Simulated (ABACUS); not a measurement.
LaSe:

```xyz
2
Lattice="0.0000 3.0300 3.0300 3.0300 0.0000 3.0300 3.0300 3.0300 0.0000" Properties=species:S:1:pos:R:3 pbc="T T T"
La    0.0000    0.0000    0.0000
Se    3.0300    3.0300    3.0300
```

* Program: ABACUS 3.10.1
* Task: single point
* Functional: PBE
* Potentials or basis: PseudoDojo NC SR 0.4.1 PBE standard
* Cutoff: 1510 eV
* Density cutoff: 6041 eV
* Basis: plane waves
* k mesh: 8 × 8 × 8
* Occupations: fermi-dirac, width 0.05 eV
* Spin: no spin polarisation

On this cell: pressure 1.6 GPa; largest force zero by symmetry; band gap on the k mesh none (metal or under the smearing width).

The same run follows on a disturbed copy (atoms moved at random, drawn with an rms of 0.05 Å):

```xyz
2
Lattice="0.0000 3.0300 3.0300 3.0300 0.0000 3.0300 3.0300 3.0300 0.0000" Properties=species:S:1:pos:R:3 pbc="T T T"
La   -0.0287   -0.0106    0.0302
Se    3.0391    3.0469    3.0044
```

Task: What changes?

Result: The energy (extrapolated to zero smearing) moves by +8.3 meV/atom; pressure 1.7 GPa; largest force 0.452 eV/Å; band gap on the k mesh none (metal or under the smearing width).

Forces in eV/Å, atoms in the order of the input:
```
La   0.234  0.170 -0.347
Se  -0.234 -0.170  0.347
```

Stress tensor (GPa, compression positive):
```
 1.69 -0.03  0.05
-0.03  1.64  0.04
 0.05  0.04  1.82
```

Cost: of two timed runs behind this (PBE single point; inputs of 2 atoms), the shorter needed 29 s of wall time and the longer 4.5 min, on 4 MPI ranks of Intel Xeon Platinum 8488C (Sapphire Rapids). Launch command: `OMP_NUM_THREADS=1 mpirun -np 4 abacus > log`. The hosts were shared with other jobs.
